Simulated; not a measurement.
## Yb: the effect of functional

The system is Yb.

```xyz
1
Lattice="-2.1515 2.1515 2.1515 2.1515 -2.1515 2.1515 2.1515 2.1515 -2.1515" Properties=species:S:1:pos:R:3 pbc="T T T"
Yb    0.0000    0.0000    0.0000
```

This isn't the form of Yb at room conditions, which is fcc.

Alike in all runs:

```yaml
Program: an electronic-structure code
Task: band structure
Potentials_or_basis: all-electron LAPW, scalar-relativistic
Basis_error_allowed: 0.001 eV/atom
k_mesh: 9 × 9 × 9
Occupations: fermi-dirac, width 0.05 eV
Spin: collinear spin, ferromagnetic start
Starting_moments: "[1.0] μB"
```

```csv
functional,cutoff,pressure (GPa)
PBEsol,184 eV (chosen from the basis error),?
LDA,185 eV (chosen from the basis error),-4.6
r2SCAN,184 eV (chosen from the basis error),-2.6
```

Question: What does the run with functional PBEsol give?

Answer: Pressure -3.4 GPa.

Caveats: an open f shell can end in a state above the lowest; the starting moments weren't kept.

Wall-clock times: PBEsol band structure, 13 s; LDA band structure, 13 s; r2SCAN band structure, 37 s. They ran on 2 threads of Arm Neoverse V2. Each time covers all that its run computed. The hosts were shared, and the program was a development build.
